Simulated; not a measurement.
**MgTe: the effect of functional**

The system is MgTe.

```
Te Mg
1.0
     4.48966    0.00000    0.00000
    -2.24483    3.88816    0.00000
     0.00000    0.00000    7.28080
Te Mg
2 2
Direct
  0.66667 0.33333 0.88500
  0.33333 0.66667 0.38500
  0.66667 0.33333 0.50000
  0.33333 0.66667 0.00000
```

The cell isn't the ideal one: volume scaled by 0.98.

Alike in all runs:

| Property | Result |
| --- | --- |
| Program | unnamed code |
| Task | single point |
| Potentials or basis | built-in PAW |
| k mesh | 7 × 7 × 4 |
| Occupations | fermi-dirac, width 0.05 eV |
| Spin | no spin polarisation |

```csv
functional,cutoff,gap on the mesh (eV),pressure (GPa),largest force (eV/Å)
PBEsol,420 eV (not typed: the program's choice for these potentials),2.52,2.0,0.24
r2SCAN,500 eV (not typed: the program's choice for these potentials),?,?,?
LDA,420 eV (not typed: the program's choice for these potentials),2.41,0.7,0.23
PBE,420 eV (not typed: the program's choice for these potentials),2.66,3.3,0.24
```

What does the run with functional r2SCAN give?

gap on the mesh 3.38 eV; pressure 2.7 GPa; largest force 0.25 eV/Å.

Caveats: odd divisions of the mesh miss points on the zone boundary, where band edges often lie, so the gap on the mesh can be too wide; spin-orbit coupling is left out, which moves the levels of the heavy elements; the PAW data sets come from PBE, with cores solved anew for the run's functional, which leaves a small shift of forces and pressure (some runs).

A k mesh can miss the band edges.

Wall-clock times with 4 atoms in the input: LDA single point, 6.9 s; PBEsol single point, 7 s; PBE single point, 7.7 s; r2SCAN single point, 18 s. They ran on one thread of Intel Xeon at 2.3 GHz. Launch command: `dft run input.yaml --threads 1 --pin off --max-ram 3584MiB --backend cpu --events-out ev --progress --plain --runs-dir out`. This isn't a like-for-like benchmark. The hosts were shared, and the program was a development build.
